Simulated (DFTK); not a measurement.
Runs of DFTK 0.8.2 on YN. It takes space group Fm-3m (No. 225, cubic). The conventional cell has a = 4.877 Å, b = 4.877 Å, c = 4.877 Å, α = 90.00°, β = 90.00°, γ = 90.00°. Around Y (site symmetry m-3m) lie 6 N at 2.44 Å. N (site symmetry m-3m) has 6 Y at 2.44 Å as nearest neighbours. 

```csv
task,level,potentials or basis,cell,gap on the mesh (eV),pressure (GPa),V0 of scaled cells (Å³/atom),B0 (GPa),largest force (eV/Å)
single point,PBEsol,dojo.nc.sr.pbesol.v0_4_1.standard.upf (PBEsol),as given,(b),-2.1,-,-,-
single point,PBEsol,dojo.nc.sr.pbesol.v0_4_1.standard.upf (PBEsol),"atoms moved at random, drawn with an rms of 0.05 Å",0.26,-1.9,-,-,0.15
equation of state,PBEsol,dojo.nc.sr.pbesol.v0_4_1.standard.upf (PBEsol),as given,-,-,14.32,(a),-
equation of state,PBE,dojo.nc.sr.pbe.v0_4_1.standard.upf (PBE),as given,-,-,14.76,159,-
single point,PBE,dojo.nc.sr.pbe.v0_4_1.standard.upf (PBE),"atoms moved at random, drawn with an rms of 0.05 Å",0.34,3.1,-,-,0.16
```

Alike in all rows: no spin polarisation; k mesh 9 × 9 × 9; cutoff (eV) 1143; smearing fermi-dirac 0.05 eV.

Task: Estimate the missing entries.

Result: (a) 171; (b) 0.16.

Caveats: an odd mesh through Γ misses points on the zone boundary, where band edges often lie (some runs).

A k mesh can miss the band edges, and the runs leave out spin-orbit coupling on Y.

Wall time of the runs with 2 atoms in the input: PBEsol equation of state, 9.5 min; PBE equation of state, 9.8 min; PBEsol single point (2 runs), 2.8 to 24 min each; PBE single point, 24 min. They ran on one thread of Intel Xeon Platinum 8259CL (Skylake/Cascade Lake) or Intel Xeon Platinum 8488C (Sapphire Rapids). The times give a sense of scale, and aren't a controlled comparison. The hosts were shared, so the times are rough.
